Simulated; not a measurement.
# NbRu3 (Pm-3m)

Level of theory: DFT PBEsol, scalar-relativistic, plane waves, PAW.

Plane waves to 420 eV, a k mesh through Γ of 12×12×12 on the computed 4-atom cell and Gaussian smearing (0.10 eV); no spin polarisation.

The structure is relaxed at this level of theory with its symmetry kept. Whether it is the stable form of this composition wasn't checked.

```cif
data_structure
_symmetry_space_group_name_H-M 'P 1'
_symmetry_Int_Tables_number 1
_cell_length_a 3.8511
_cell_length_b 3.8511
_cell_length_c 3.8511
_cell_angle_alpha 90.000
_cell_angle_beta 90.000
_cell_angle_gamma 90.000
_cell_volume 57.12
loop_
_atom_site_label
_atom_site_type_symbol
_atom_site_fract_x
_atom_site_fract_y
_atom_site_fract_z
_atom_site_occupancy
Nb1 Nb 0.00000 0.00000 0.00000 1
Ru1 Ru 0.00000 0.50000 0.50000 1
Ru2 Ru 0.50000 0.00000 0.50000 1
Ru3 Ru 0.50000 0.50000 0.00000 1
```

Question: Formation energy from the elements' standard states (uncorrected)?

Answer: -0.123 eV/atom.

Question: Density of states at the Fermi level?

Answer: 4.26 states/eV per cell.

Question: Löwdin character within 0.5 eV of the Fermi level?

Answer: Ru 4d 77 %, Nb 4d 13 %.

Question: Bulk modulus?

Answer: 295 GPa.

Question: Its pressure derivative?

Answer: 4.5.

Question: Bader charges (e)?

Answer: Nb (1 in the cell) 1.24, Ru (3 in the cell) -0.41.

Cost: 8 of the runs behind this took 1 to 46 s of wall time each (median 7.2 s), on 1 to 4 threads of Arm Neoverse V2 (where recorded). Among them: PBEsol single point (5 runs), 7 to 46 s each on one thread; PBEsol cell relaxation, 43 s on one thread. Each time covers all that its run computed. Some hosts were shared, and the program was a development build.
